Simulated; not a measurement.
The cell is COD entry 1510831, as deposited and not checked against the literature; nothing was relaxed.

Below is the log of a run of the program.

```
Sc: projections on atomic orbitals take those of the free atom 1s2 2s2 2p6 3s2 3p6 3d1 4s2, of charge +0.00 (hamiltonian.pseudopotentials.projection_atoms)
B: projections on atomic orbitals take those of the free atom 1s2 2s2 2p1, of charge +0.00 (hamiltonian.pseudopotentials.projection_atoms)
LAPW: plane waves up to 8.646 Å⁻¹, error target 1.0e-3 eV per atom; small_component_spin mean_spin; B in spheres of 0.909 Å, 5 of its electrons in bands, Dirac shells []; Sc in spheres of 1.276 Å, 17 of its electrons in bands, Dirac shells []
Engine: dft
Pseudopotentials: kind: all_electron
Pseudopotential: Sc, LAPW, valence charge 17, Koelling and Harmon's equation, gaussian nucleus
Pseudopotential: B, LAPW, valence charge 5, Koelling and Harmon's equation, gaussian nucleus
Functional definition: PBE
  parameter kappa = 0.804
  parameter beta = 0.06672455060314922
  exchange = pbe_x(kappa = kappa, mu = beta*pi^2/3)
  correlation = pbe_c(beta = beta)
Crystal: 3 atoms, lattice volume = 30.248 Å³
Basis set: ecut = 284.78982207049506 eV, 339 PW (Γ), exchange–correlation at level 2
Bands: 18, of which v1, the nominal top of the filled ones, is band 14 counted from 1 (13 counted from 0)
Symmetry: 24 space group operations
Space group: P6/mmm (ITA 191), of the structure as read, at distance tolerance 3.1e-5 Å
k-points: 95 of 1296
Non-local potential: Sc, projectors of the file, none
Non-local potential: B, projectors of the file, none
Initial density: superposition of atomic densities (chi_scale 0.1, normalization cell, long waves kept (reshape's long-wave potential 0.00 eV rms))
Initial wavefunctions: plane waves of lowest kinetic energy (no species holds an atomic orbital)
Functional: x = pbe(κ = 0.804, μ = 0.2195149727645171), c = pbe(β = 0.06672455060314922)
iter 1 solved again at ethr=1.27e-2 eV; its pass at ethr=1.00e-1 eV (dr2=3.44e0 eV) is discarded
SCF iter   1: F=—  HF=-22151.729676 eV  |F-HF|=—  |Δ(HF+E_count)|=         —  Δρ=7.57e-2  dr2=3.44e0  ethr=1.27e-2  ⟨swp⟩=2.0  Hψ=11163  notcnv=0
preconditioner: auto → none  [metal: Δε(μ)=0.031 eV  Ē_g=17.834 eV  σ=0.030 eV  W_gap=0.25  n_scr=8 (ndim 8)  ℏωp=26.1 eV  f_vac=0.000  D(μ)=0.59/eV (n_scr^D=2)  sad-step TF]
SCF iter   2: F=—  HF=-22150.661541 eV  |F-HF|=—  |Δ(HF+E_count)|=    1.07e0  Δρ=3.54e-2  dr2=7.41e-1  ethr=1.27e-2  ⟨swp⟩=2.7  Hψ=4918  notcnv=0
iter 3 solved again at ethr=1.01e-4 eV; its pass at ethr=2.74e-3 eV (dr2=2.73e-2 eV) is discarded
SCF iter   3: F=—  HF=-22150.485638 eV  |F-HF|=—  |Δ(HF+E_count)|=   1.76e-1  Δρ=8.04e-3  dr2=2.74e-2  ethr=1.01e-4  ⟨swp⟩=2.0  Hψ=9213  notcnv=0
SCF iter   4: F=—  HF=-22150.470057 eV  |F-HF|=—  |Δ(HF+E_count)|=         —  Δρ=2.49e-3  dr2=7.52e-4  ethr=1.01e-4  ⟨swp⟩=3.0  Hψ=5347  notcnv=0
the basis was enlarged: its passes take 85.7 KiB over the memory plan, 1 of 1 planned eigensolver slots
SCF iter   5: F=—  HF=-22150.468964 eV  |F-HF|=—  |Δ(HF+E_count)|=   1.09e-3  Δρ=8.25e-4  dr2=1.46e-4  ethr=2.78e-6  ⟨swp⟩=3.0  Hψ=5033  notcnv=0
SCF iter   6: F=—  HF=-22150.468941 eV  |F-HF|=—  |Δ(HF+E_count)|=   2.29e-5  Δρ=1.10e-4  dr2=2.11e-6  ethr=5.40e-7  ⟨swp⟩=3.0  Hψ=4880  notcnv=0
SCF iter   7: F=-22150.468938 eV  HF=-22150.468938 eV  |F-HF|=2.13e-8  |Δ(HF+E_count)|=   2.75e-6  Δρ=1.39e-5  dr2=7.19e-8  ethr=7.80e-9  ⟨swp⟩=3.0  Hψ=5115  notcnv=0
SCF 1 converged in 7 iterations: F = -22150.468938 eV  dr2 = 7.19e-8
NSCF: frozen V_eff on 65 k-points
SCF converged after 7 iterations
Free energy (F): -22150.468938 eV
Harris-Foulkes:  -22150.468938 eV  (|F-HF|=2.13e-8)
Internal energy: -22150.467011 eV  (E = F + TS)
E sigma→0 (E₀):  -22150.467974 eV
Entropy (-TS):   -0.001927 eV (-0.642 meV/atom)
Fermi energy:    12.447095 eV
--- Per-component energies (eV) ---
  E_band       = -2937.163778
  E_kinetic    = 22324.370993
  E_xc         = -1287.632220
  E_electrostatic = -43187.205784  (all electrons and nuclei)
  E_smearing   = -0.001927  (= −TS)
  E_closure    = 0.000000  (closes the sum)
  E_atoms      = -22129.967917  (free atoms, spherical and without spin; not in F)
  Σ components = -22150.468938   (vs F -22150.468938, Δ=0.00e0)
  Basis errors (estimates in eV, not in F): energy 4.2e-4 per atom: plane waves 3.8e-4 (2.1e-4 summed), levels above the bands 1.8e-89, relativity 4.8e-9, radial functions 3.6e-5, core shells 3.6e-7; eigenvalues (radial functions only) 2.2e-6; not estimated: angular momenta, meshes, grids; target (lapw.basis_error) 1.0e-3; muffin-tin radii B 0.909 Å, Sc 1.276 Å
--- Forces (eV/Å), atoms counted from 1 ---
  atom   1  Sc     0.00000000     0.00000000     0.00000000
  atom   2  B     -0.00000000    -0.00000000     0.00000000
  atom   3  B      0.00000000     0.00000000     0.00000000
  max |Σ_I F_I| component: 0.00e0 eV/Å
--- Stress (GPa, compression-positive) ---
       -1.235022      -0.000000       0.000000
       -0.000000      -1.235022       0.000000
        0.000000       0.000000       0.092912
  P = ⅓ Tr σ = -0.7924 GPa (-7.924 kbar)
--- Band table (eV; the first three rows and the last of 95) ---
  k-point 0: bands = ["-368.7522", "-368.7241", "-368.7241", "-159.8304", "-159.8202", "-35.8539", "-14.5727", "-14.2709", "-14.2709", "0.8462", "10.8611", "11.5476", "11.5476", "12.0342", "16.5081", "16.5081", "17.2699", "17.2699"]
  k-point 1: bands = ["-368.7522", "-368.7241", "-368.7241", "-159.8304", "-159.8202", "-35.8527", "-14.5945", "-14.2694", "-14.2694", "0.9823", "9.9396", "11.6491", "11.6491", "12.8809", "16.0599", "16.0599", "17.0265", "17.0265"]
  k-point 2: bands = ["-368.7522", "-368.7241", "-368.7241", "-159.8304", "-159.8202", "-35.8495", "-14.6490", "-14.2657", "-14.2657", "1.3594", "8.6409", "11.9426", "11.9426", "13.9916", "15.3349", "15.3349", "16.3962", "16.3962"]
  k-point 94: bands = ["-368.7522", "-368.7241", "-368.7241", "-159.8253", "-159.8253", "-35.7680", "-14.6086", "-14.5913", "-14.5913", "5.3865", "5.3865", "8.2062", "10.9265", "10.9265", "16.9568", "18.0863", "18.0863", "18.7873"]
--- Löwdin populations: 3 sites ---
  site symbol       q [e]
     0     Sc     20.0890
     1      B      5.4433
     2      B      5.4433
  spilling = 0.000789 (of n_electrons = 31.000000)
```

The cell and starting positions:

```
CELL_PARAMETERS angstrom
3.15000 0.00000 0.00000
-1.57500 2.72798 0.00000
0.00000 0.00000 3.52000
ATOMIC_POSITIONS crystal
Sc 0.00000 0.00000 0.00000
B 0.33333 0.66667 0.50000
B 0.66667 0.33333 0.50000
```

Parts of the input that the log doesn't repeat:

```yaml
  band_path:
    path:
      - [0.0, 0.0, 0.0]
      - [0.5, 0.0, 0.0]
      - [0.3333333333, 0.3333333333, 0.0]
      - [0.0, 0.0, 0.0]
      - [0.0, 0.0, 0.5]
      - [0.5, 0.0, 0.5]
      - [0.3333333333, 0.3333333333, 0.5]
      - [0.0, 0.0, 0.5]
      - [0.5, 0.0, 0.5]
    npoints: 8
output:
  forces: true
  stress: true
  eigenvalues: true
  populations: true
  dos: { projected: true, de: 0.2, e_range: [-14, 8] }
```

Write the input that produced this log.


```yaml
crystal:
  lattice:
    - [3.1499999905, 0.0, 0.0]
    - [-1.5749999953, 2.7279800137, 0.0]
    - [0.0, 0.0, 3.52]
  atoms:
    - { symbol: Sc, position: [0.0, 0.0, 0.0] }
    - { symbol: B, position: [0.3333333333, 0.6666666667, 0.5] }
    - { symbol: B, position: [0.6666666667, 0.3333333333, 0.5] }
kpoints:
  mp_grid: { grid: [12, 12, 9] }
  band_path:
    path:
      - [0.0, 0.0, 0.0]
      - [0.5, 0.0, 0.0]
      - [0.3333333333, 0.3333333333, 0.0]
      - [0.0, 0.0, 0.0]
      - [0.0, 0.0, 0.5]
      - [0.5, 0.0, 0.5]
      - [0.3333333333, 0.3333333333, 0.5]
      - [0.0, 0.0, 0.5]
      - [0.5, 0.0, 0.5]
    npoints: 8
scf:
  occupations: { method: fermi_dirac, width: 0.03 }
hamiltonian:
  xc: pbe
  pseudopotentials: { kind: all_electron, lapw: { basis_error: 0.001 } }
output:
  forces: true
  stress: true
  eigenvalues: true
  populations: true
  dos: { projected: true, de: 0.2, e_range: [-14, 8] }
```
This is the input that was run; digits and keys that the log doesn't show could differ in an equivalent one.

The run behind this (3 atoms in its input) needed 17 s of wall time on one thread (processor not recorded). The program was a development build.
